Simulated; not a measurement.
Bands of K

```
CELL_PARAMETERS angstrom
0.00000 3.39187 3.39187
3.39187 0.00000 3.39187
3.39187 3.39187 0.00000
ATOMIC_POSITIONS crystal
K 0.00000 0.00000 0.00000
```

The cell is the one relaxed in the Materials Project (mp-10157), not relaxed further here; entries there can be hypothetical.

All numbers below come from DFT, r2SCAN, all-electron LAPW, scalar-relativistic.

Numerical set-up: a Γ-centred 11×11×11 k mesh, Fermi–Dirac smearing of 0.05 eV, basis error target 1 meV/atom, no spin polarisation.

Points in fractions of the reciprocal vectors of this cell: Γ (0, 0, 0), X (0.5, 0, 0.5), U (0.625, 0.25, 0.625), K (0.375, 0.375, 0.75), L (0.5, 0.5, 0.5), W (0.5, 0.25, 0.75). The path joins them by straight lines in the order Γ–X–U–K–Γ–L–W–X; legs that retrace an earlier one aren't tabulated. Energies are in eV from the Fermi level.

Task: Metal or insulator at this level of theory?

Result: No gap opens: metallic or semimetallic.

Task: Tabulate bands 2 to 7, counted from the lowest band of the run, along the path.

Result: 
```json
{"k (1/Å)": "0.00", "point": "Γ", "band 2": "-16.33", "band 3": "-16.33", "band 4": "-16.33", "band 5": "-2.24", "band 6": "4.58", "band 7": "4.58"}
{"k (1/Å)": "0.13", "point": "", "band 2": "-16.33", "band 3": "-16.33", "band 4": "-16.33", "band 5": "-2.16", "band 6": "4.39", "band 7": "4.59"}
{"k (1/Å)": "0.26", "point": "", "band 2": "-16.34", "band 3": "-16.34", "band 4": "-16.34", "band 5": "-1.92", "band 6": "3.95", "band 7": "4.60"}
{"k (1/Å)": "0.40", "point": "", "band 2": "-16.35", "band 3": "-16.34", "band 4": "-16.34", "band 5": "-1.52", "band 6": "3.49", "band 7": "4.34"}
{"k (1/Å)": "0.53", "point": "", "band 2": "-16.36", "band 3": "-16.34", "band 4": "-16.34", "band 5": "-0.99", "band 6": "3.10", "band 7": "3.55"}
{"k (1/Å)": "0.66", "point": "", "band 2": "-16.38", "band 3": "-16.35", "band 4": "-16.35", "band 5": "-0.35", "band 6": "2.77", "band 7": "2.80"}
{"k (1/Å)": "0.79", "point": "", "band 2": "-16.38", "band 3": "-16.35", "band 4": "-16.35", "band 5": "0.38", "band 6": "1.99", "band 7": "2.61"}
{"k (1/Å)": "0.93", "point": "X", "band 2": "-16.38", "band 3": "-16.35", "band 4": "-16.35", "band 5": "1.02", "band 6": "1.34", "band 7": "2.55"}
{"k (1/Å)": "0.97", "point": "", "band 2": "-16.38", "band 3": "-16.35", "band 4": "-16.35", "band 5": "1.02", "band 6": "1.34", "band 7": "2.54"}
{"k (1/Å)": "1.02", "point": "", "band 2": "-16.38", "band 3": "-16.35", "band 4": "-16.35", "band 5": "1.05", "band 6": "1.35", "band 7": "2.49"}
{"k (1/Å)": "1.07", "point": "", "band 2": "-16.38", "band 3": "-16.36", "band 4": "-16.35", "band 5": "1.09", "band 6": "1.38", "band 7": "2.41"}
{"k (1/Å)": "1.11", "point": "", "band 2": "-16.38", "band 3": "-16.36", "band 4": "-16.35", "band 5": "1.15", "band 6": "1.41", "band 7": "2.28"}
{"k (1/Å)": "1.16", "point": "", "band 2": "-16.38", "band 3": "-16.36", "band 4": "-16.35", "band 5": "1.21", "band 6": "1.45", "band 7": "2.13"}
{"k (1/Å)": "1.21", "point": "", "band 2": "-16.38", "band 3": "-16.36", "band 4": "-16.35", "band 5": "1.25", "band 6": "1.50", "band 7": "1.97"}
{"k (1/Å)": "1.25", "point": "U", "band 2": "-16.38", "band 3": "-16.36", "band 4": "-16.35", "band 5": "1.24", "band 6": "1.57", "band 7": "1.86"}
{"k (1/Å)": "1.33", "point": "", "band 2": "-16.37", "band 3": "-16.37", "band 4": "-16.35", "band 5": "1.18", "band 6": "1.55", "band 7": "1.94"}
{"k (1/Å)": "1.42", "point": "", "band 2": "-16.37", "band 3": "-16.37", "band 4": "-16.35", "band 5": "1.13", "band 6": "1.49", "band 7": "2.14"}
{"k (1/Å)": "1.50", "point": "", "band 2": "-16.37", "band 3": "-16.36", "band 4": "-16.35", "band 5": "1.10", "band 6": "1.44", "band 7": "2.29"}
{"k (1/Å)": "1.58", "point": "", "band 2": "-16.37", "band 3": "-16.36", "band 4": "-16.35", "band 5": "1.10", "band 6": "1.44", "band 7": "2.29"}
{"k (1/Å)": "1.66", "point": "", "band 2": "-16.37", "band 3": "-16.37", "band 4": "-16.35", "band 5": "1.13", "band 6": "1.49", "band 7": "2.14"}
{"k (1/Å)": "1.74", "point": "", "band 2": "-16.37", "band 3": "-16.37", "band 4": "-16.35", "band 5": "1.18", "band 6": "1.55", "band 7": "1.94"}
{"k (1/Å)": "1.82", "point": "K", "band 2": "-16.38", "band 3": "-16.36", "band 4": "-16.35", "band 5": "1.24", "band 6": "1.57", "band 7": "1.86"}
{"k (1/Å)": "1.96", "point": "", "band 2": "-16.37", "band 3": "-16.37", "band 4": "-16.34", "band 5": "0.65", "band 6": "1.81", "band 7": "2.09"}
{"k (1/Å)": "2.10", "point": "", "band 2": "-16.37", "band 3": "-16.36", "band 4": "-16.34", "band 5": "-0.13", "band 6": "2.16", "band 7": "2.64"}
{"k (1/Å)": "2.24", "point": "", "band 2": "-16.37", "band 3": "-16.35", "band 4": "-16.34", "band 5": "-0.85", "band 6": "2.61", "band 7": "3.30"}
{"k (1/Å)": "2.38", "point": "", "band 2": "-16.36", "band 3": "-16.34", "band 4": "-16.33", "band 5": "-1.44", "band 6": "3.15", "band 7": "3.96"}
{"k (1/Å)": "2.52", "point": "", "band 2": "-16.35", "band 3": "-16.34", "band 4": "-16.33", "band 5": "-1.88", "band 6": "3.75", "band 7": "4.42"}
{"k (1/Å)": "2.66", "point": "", "band 2": "-16.34", "band 3": "-16.33", "band 4": "-16.33", "band 5": "-2.15", "band 6": "4.32", "band 7": "4.58"}
{"k (1/Å)": "2.80", "point": "Γ", "band 2": "-16.33", "band 3": "-16.33", "band 4": "-16.33", "band 5": "-2.24", "band 6": "4.58", "band 7": "4.58"}
{"k (1/Å)": "2.92", "point": "", "band 2": "-16.33", "band 3": "-16.33", "band 4": "-16.33", "band 5": "-2.18", "band 6": "4.39", "band 7": "4.61"}
{"k (1/Å)": "3.03", "point": "", "band 2": "-16.34", "band 3": "-16.33", "band 4": "-16.33", "band 5": "-2.00", "band 6": "3.90", "band 7": "4.66"}
{"k (1/Å)": "3.15", "point": "", "band 2": "-16.35", "band 3": "-16.33", "band 4": "-16.33", "band 5": "-1.70", "band 6": "3.28", "band 7": "4.66"}
{"k (1/Å)": "3.26", "point": "", "band 2": "-16.37", "band 3": "-16.34", "band 4": "-16.34", "band 5": "-1.29", "band 6": "2.58", "band 7": "4.58"}
{"k (1/Å)": "3.38", "point": "", "band 2": "-16.38", "band 3": "-16.34", "band 4": "-16.34", "band 5": "-0.79", "band 6": "1.86", "band 7": "4.47"}
{"k (1/Å)": "3.49", "point": "", "band 2": "-16.39", "band 3": "-16.34", "band 4": "-16.34", "band 5": "-0.21", "band 6": "1.14", "band 7": "4.38"}
{"k (1/Å)": "3.61", "point": "L", "band 2": "-16.39", "band 3": "-16.34", "band 4": "-16.34", "band 5": "0.44", "band 6": "0.45", "band 7": "4.35"}
{"k (1/Å)": "3.70", "point": "", "band 2": "-16.39", "band 3": "-16.34", "band 4": "-16.34", "band 5": "0.47", "band 6": "0.48", "band 7": "4.19"}
{"k (1/Å)": "3.79", "point": "", "band 2": "-16.39", "band 3": "-16.35", "band 4": "-16.34", "band 5": "0.54", "band 6": "0.60", "band 7": "3.80"}
{"k (1/Å)": "3.89", "point": "", "band 2": "-16.38", "band 3": "-16.35", "band 4": "-16.34", "band 5": "0.66", "band 6": "0.80", "band 7": "3.34"}
{"k (1/Å)": "3.98", "point": "", "band 2": "-16.38", "band 3": "-16.36", "band 4": "-16.35", "band 5": "0.82", "band 6": "1.06", "band 7": "2.87"}
{"k (1/Å)": "4.07", "point": "", "band 2": "-16.37", "band 3": "-16.36", "band 4": "-16.35", "band 5": "1.04", "band 6": "1.36", "band 7": "2.42"}
{"k (1/Å)": "4.17", "point": "", "band 2": "-16.37", "band 3": "-16.37", "band 4": "-16.35", "band 5": "1.29", "band 6": "1.65", "band 7": "2.03"}
{"k (1/Å)": "4.26", "point": "W", "band 2": "-16.37", "band 3": "-16.37", "band 4": "-16.35", "band 5": "1.49", "band 6": "1.78", "band 7": "1.78"}
{"k (1/Å)": "4.33", "point": "", "band 2": "-16.37", "band 3": "-16.37", "band 4": "-16.35", "band 5": "1.45", "band 6": "1.66", "band 7": "1.91"}
{"k (1/Å)": "4.39", "point": "", "band 2": "-16.38", "band 3": "-16.36", "band 4": "-16.35", "band 5": "1.37", "band 6": "1.56", "band 7": "2.05"}
{"k (1/Å)": "4.46", "point": "", "band 2": "-16.38", "band 3": "-16.36", "band 4": "-16.35", "band 5": "1.26", "band 6": "1.48", "band 7": "2.19"}
{"k (1/Å)": "4.52", "point": "", "band 2": "-16.38", "band 3": "-16.36", "band 4": "-16.35", "band 5": "1.16", "band 6": "1.42", "band 7": "2.32"}
{"k (1/Å)": "4.59", "point": "", "band 2": "-16.38", "band 3": "-16.35", "band 4": "-16.35", "band 5": "1.08", "band 6": "1.37", "band 7": "2.44"}
{"k (1/Å)": "4.66", "point": "", "band 2": "-16.38", "band 3": "-16.35", "band 4": "-16.35", "band 5": "1.03", "band 6": "1.35", "band 7": "2.52"}
{"k (1/Å)": "4.72", "point": "X", "band 2": "-16.38", "band 3": "-16.35", "band 4": "-16.35", "band 5": "1.02", "band 6": "1.34", "band 7": "2.55"}
```

Run time: the run behind this took 2.8 s of wall time on one thread of Intel Xeon Platinum 8488C (Sapphire Rapids). Launch command: `dft run input.yaml --threads 1 --pin off --max-ram 2048MiB --backend cpu --events-out ev --progress --plain --runs-dir out`. The host was shared, so the time is rough. The program was a development build.
